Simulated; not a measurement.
Method: DFT PBE, scalar-relativistic, plane waves, PAW. Settings: cutoff 420 eV, Γ-centred meshes spaced at most about 0.3 Å⁻¹, and about 0.25 Å⁻¹ or finer for metals (2π included), Gaussian smearing. No spin polarisation in the final relaxations.

All energies are static (0 K, no zero-point motion). Lower structures may exist.

Task: Order these relaxed structures of InSb by energy, lowest first, with the energy over the lowest of them.
A.

```
CELL_PARAMETERS angstrom
5.59990 0.00000 0.00000
0.00000 6.07951 0.00000
0.00000 0.00000 3.30965
ATOMIC_POSITIONS crystal
In 0.00000 0.00000 0.22200
In 0.50000 0.50000 0.77800
Sb 0.50000 0.00000 0.74368
Sb 0.00000 0.50000 0.25632
```

B.

```
CELL_PARAMETERS angstrom
3.09326 0.00000 0.00000
0.00000 3.09326 0.00000
0.00000 0.00000 6.21430
ATOMIC_POSITIONS crystal
In 0.00000 0.00000 0.00000
Sb 0.00000 0.00000 0.50000
```

C.

```
CELL_PARAMETERS angstrom
4.67973 0.00000 0.00000
-2.33986 4.05276 0.00000
0.00000 0.00000 7.70077
ATOMIC_POSITIONS crystal
In 0.33333 0.66667 0.01212
In 0.66667 0.33333 0.51212
Sb 0.33333 0.66667 0.63788
Sb 0.66667 0.33333 0.13788
```

D.

```
CELL_PARAMETERS angstrom
0.00000 3.31741 3.31741
3.31741 0.00000 3.31741
3.31741 3.31741 0.00000
ATOMIC_POSITIONS crystal
In 0.00000 0.00000 0.00000
Sb 0.75000 0.75000 0.75000
```

Result: D (0 meV/atom), C (11 meV/atom), A (132 meV/atom), B (191 meV/atom). Forms: D zinc blende type, F-43m; C wurtzite type, P6_3mc; A Pmmn; B P4/mmm. Counting Sb atoms around In (those within 1.25 times the shortest such distance or 1.15 times the sum of covalent radii): D has In 4; C has In 4; A has In 6; B has In 2.

For metals, differences of a few meV/atom aren't resolved. Spin–orbit coupling, which can matter for Sb, is left out. The F-43m cell at 36.5 Å³/atom was relaxed from a cell as deposited in COD. The P6_3mc cell at 36.5 Å³/atom was relaxed from a Materials Project cell. The Pmmn cell at 28.2 Å³/atom was relaxed from a cell as deposited in COD. The P4/mmm cell at 29.7 Å³/atom was relaxed from a cell as deposited in COD.

Some structure types and database cells were kept out of the candidates from the start, so a known form may be missing.

Run times: 4 of the runs behind this (PBE cell relaxation; inputs of 2 to 4 atoms) took 15 s to 7.7 min of wall time each, on one thread of Intel Xeon 6975P-C (Granite Rapids). Launch command: `dft run input.yaml --threads 1 --pin off --max-ram 2560MiB --backend cpu --events-out ev --progress --plain --runs-dir out`. The hosts were shared with other jobs. The program was a development build.
